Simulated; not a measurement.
**Structures of GaGeTe: which is lowest?**

Plane-wave DFT with scalar-relativistic PAW potentials, cutoff 420 eV, Γ-centred meshes chosen by cell and gap, Gaussian smearing with energies taken to zero width. Every cell was relaxed (cell and atoms) in a run of its own, within the symmetry of its start. Functional: PBEsol.

Relaxed structures (starts from databases or built by putting these elements on another compound's sites):
A. P4/nmm, 6 atoms in the computed cell, a = 4.085 Å, c = 8.101 Å; sites (symmetry × multiplicity) Ga 4mm × 2, Ge -4m2 × 2, Te 4mm × 2; start: built
B. R-3m, 6 atoms in the computed cell, a = 4.050 Å, c = 34.932 Å; sites (symmetry × multiplicity) Ga 3m × 6, Ge 3m × 6, Te 3m × 6; start: database

Rank them by energy. Could pressure change the order?

```csv
structure,group,E − E(lowest) (meV/atom),V (Å³/atom),gap on mesh (eV)
B,R-3m,0.0,27.56,0.12
A,P4/nmm,318,22.53,0.00
```

B is lowest, 318 meV/atom under A. A is denser by 5.03 Å³/atom, so pressure favours it: ΔE/ΔV, with ΔE in eV and 1 eV/Å³ = 160.2 GPa, gives about 10 GPa for equal enthalpy if both cells were rigid, a rough figure since the two compress differently. Without a dispersion term the weakly bound lowest cell is too large, so ΔV and this pressure are artefacts in part: a slight pressure closes the gap between layers first. Other structures may lie lower than all of these, and vibrations aren't counted.

Spin-orbit coupling is left out, which matters for the bands of heavy elements.

Of two timed runs behind this (PBEsol cell relaxation; inputs of 6 atoms), the shorter took 4.4 min of wall time and the longer 5.8 min, on 1 to 2 threads of Arm Neoverse V1 or Intel Xeon Platinum 8259CL (Skylake/Cascade Lake). Launch command of the longer: `dft run input.yaml --threads 2 --pin off --max-ram 5120MiB --backend cpu --events-out ev --progress --plain --runs-dir out`. The hosts were shared, and the program was a development build.
